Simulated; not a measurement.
Magnetovolume behaviour of VCl2O (Immm)

The reference geometry is a structure from the Materials Project; nothing is relaxed.

Common settings: PBE, 8×8×8 k mesh, Fermi–Dirac smearing of 0.05 eV. PAW means the program on its default frozen-core files; LAPW is all-electron LAPW. Site moments are integrated in spheres about the atoms, whose radii differ between the methods.

Input of the first run:

```yaml
crystal:
  lattice:
    - [-1.758944, 1.82108, 6.544549]
    - [1.758944, -1.82108, 6.544549]
    - [1.758944, 1.82108, -6.544549]
  atoms:
    - { symbol: V, position: [0.5, 0.0, 0.5], spin: 2.0 }
    - { symbol: Cl, position: [0.627182, 0.627182, 0.0] }
    - { symbol: Cl, position: [0.372818, 0.372818, 0.0] }
    - { symbol: O, position: [0.0, 0.0, 0.0] }
magnetization:
  spin_polarized: true
kpoints:
  mp_grid: { grid: [8, 8, 8] }
scf:
  occupations: { method: fermi_dirac, width: 0.05 }
  lower_state_search: "off"
hamiltonian:
  xc: pbe
  pseudopotentials: { kind: paw }
output:
  forces: true
  stress: true
  eigenvalues: true
  populations: true
  write_density: true
  write_potential: true
  elf: true
  volumetric_format: npy
```

Command: `dft run input.yaml --threads 2 --pin off --max-ram 6144MiB --backend cpu --events-out ev --progress --plain --runs-dir out`

The input for «volume scaled by 1.05» by LAPW differs from it in these lines, output keys apart:

```diff
-    - [-1.758944, 1.82108, 6.544549]
-    - [1.758944, -1.82108, 6.544549]
-    - [1.758944, 1.82108, -6.544549]
+    - [-1.7877842734, 1.8509390775, 6.6518557606]
+    - [1.7877842734, -1.8509390775, 6.6518557606]
+    - [1.7877842734, 1.8509390775, -6.6518557606]
-  pseudopotentials: { kind: paw }
+  pseudopotentials: { kind: all_electron, lapw: { basis_error: 0.001 } }
```

The cell shown is scaled evenly to other volumes, and every spin-polarised run starts from the same moments.

Over V/V₀ from 0.72 to 1.18, do the moments collapse, and if so where?

The moments are gone at V/V₀ = 0.72 (47 GPa), and present from 0.8 (26 GPa) upwards, where the largest is 0.66 μB at first.
```csv
V/V₀,Å³/atom,M PAW (μB/cell),M LAPW (μB/cell),"largest site moment, PAW (μB)",P PAW (GPa),P LAPW (GPa),"F − F(unpolarised), PAW (meV/atom)"
0.72,15.09,0.00,–,0.00,46.8,–,0
0.8,16.77,0.99,0.99,0.66,25.6,25.6,-17
0.85,17.82,1.00,–,0.70,15.5,–,-30
0.9,18.87,1.00,1.00,0.74,7.9,7.9,-41
0.95,19.92,1.00,–,0.77,2.2,–,-51
1,20.96,1.00,1.00,0.80,-2.2,-2.2,-60
1.05,22.01,1.00,1.00,0.84,-5.4,-5.4,-68
1.1,23.06,1.00,–,0.87,-7.9,–,-75
1.18,24.74,1.00,–,0.93,-10.6,–,-86
```

How fast does the largest site moment change with volume about V₀?

d ln m/d ln V ≈ ln(0.837/0.769)/ln(1.05/0.95) = 0.85. The cell's moment hardly changes over this step, so the change is one of how the spin density is shared between this sphere and its surroundings.

Fit a third-order Birch–Murnaghan equation to the PAW pressures of the magnetic runs between 0.85 and 1.11 V₀. What are the zero-pressure volume and bulk modulus, and what do the unpolarised runs give?

V = 20.40 Å³/atom (0.973 V₀), B = 85 GPa, B′ = 4.5, with a worst miss of 0.01 GPa. The unpolarised pressures, 13.7, 6.3, 0.7, -3.5, -6.6, -8.9 GPa at V/V₀ = 0.85, 0.9, 0.95, 1, 1.05, 1.1, give 20.08 Å³/atom and 88 GPa, so the moments change the volume by +1.6 %. Cell shape and inner coordinates are held, so these aren't the relaxed crystal's values unless symmetry fixes them.

Under strong compression frozen cores are worth checking against an all-electron run. The runs typed with the search for lower states off end where their start leads. These are results for the start and cell typed. The real compound can order otherwise, in a larger cell, or not at all, since semilocal functionals at zero temperature often overstate magnetism.

Time and hardware: 22 timed runs behind this (inputs of 4 atoms) took 3.4 s to 4 min of wall time each (median 16 s), on 2 threads of Arm Neoverse V1. The hosts were shared with other jobs. The program was a development build.
